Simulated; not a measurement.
Crystal: EuCd2P2.

```xyz
5
Lattice="4.3397 0.0000 0.0000 -2.1699 3.7583 0.0000 0.0000 0.0000 7.1326" Properties=species:S:1:pos:R:3 pbc="T T T"
Eu    0.0000    0.0000    0.0000
Cd    0.0000    2.5055    4.5535
Cd    2.1699    1.2528    2.5791
P     0.0000    2.5055    1.7620
P     2.1699    1.2528    5.3707
```

The cell is a database's computed one.

Base run:

- Program: an electronic-structure code
- Functional: PBEsol
- Potentials or basis: built-in PAW
- Cutoff: 420 eV
- Density cutoff: 1680 eV
- k mesh: 7 × 7 × 4
- Occupations: fermi-dirac, width 0.05 eV
- Spin: collinear spin, ferromagnetic start
- Starting moments: [7.0, 0.0, 0.0, 0.0, 0.0] μB
- Hubbard terms: Eu f U = 4 eV

Its results: band gap on the k mesh 0.17 eV, direct; pressure -2.3 GPa; net moment 7.00 μB per cell; site moments Eu +6.86; Cd -0.00; P -0.03 μB; largest force 0.057 eV/Å.

Task: After a change of settings the same cell gave: band gap on the k mesh 0.05 eV, direct; pressure -2.5 GPa; net moment 7.00 μB per cell; site moments Eu +6.84; Cd -0.00; P -0.03 μB; largest force 0.033 eV/Å. Which change was it?
A. hubbard terms from Eu f U = 4 eV to Eu f U = 6 eV
B. functional from PBEsol to LDA; hubbard terms from Eu f U = 4 eV to none; hubbard projectors from ortho-atomic (the default) to none
C. functional from PBEsol to r2SCAN; cutoff from 420 eV to 500 eV; density cutoff from 1680 eV to 2000 eV; hubbard terms from Eu f U = 4 eV to none; hubbard projectors from ortho-atomic (the default) to none
D. hubbard terms from Eu f U = 4 eV to Eu f U = 3 eV

Result: D.

Caveats: the magnetic or orbital state may not be the lowest; odd divisions of the mesh miss points on the zone boundary, where band edges often lie, so the gap on the mesh can be too wide; spin-orbit coupling is left out, which moves the levels of the heavy elements; a cell with one magnetic atom can't hold antiferromagnetic order, which such compounds often take; the PAW data sets come from PBE, with cores solved anew for the run's functional, which leaves a small shift of forces and pressure; the density of states is complete only up to the lowest level of the last band computed.

Not every run made on this cell is shown here.

Timing: 11 timed runs behind this (inputs of 5 atoms) needed 20 to 78 s of wall time each (median 28 s), on 2 threads of various AMD EPYC and Intel Xeon processors. For example: LDA band structure, 21 s; r2SCAN band structure, 78 s. Launch command: `dft run input.yaml --threads 2 --pin off --max-ram 5632MiB --backend cpu --events-out ev --progress --plain --runs-dir out`. Each time covers all that its run computed. The hosts were shared, and the program was a development build.
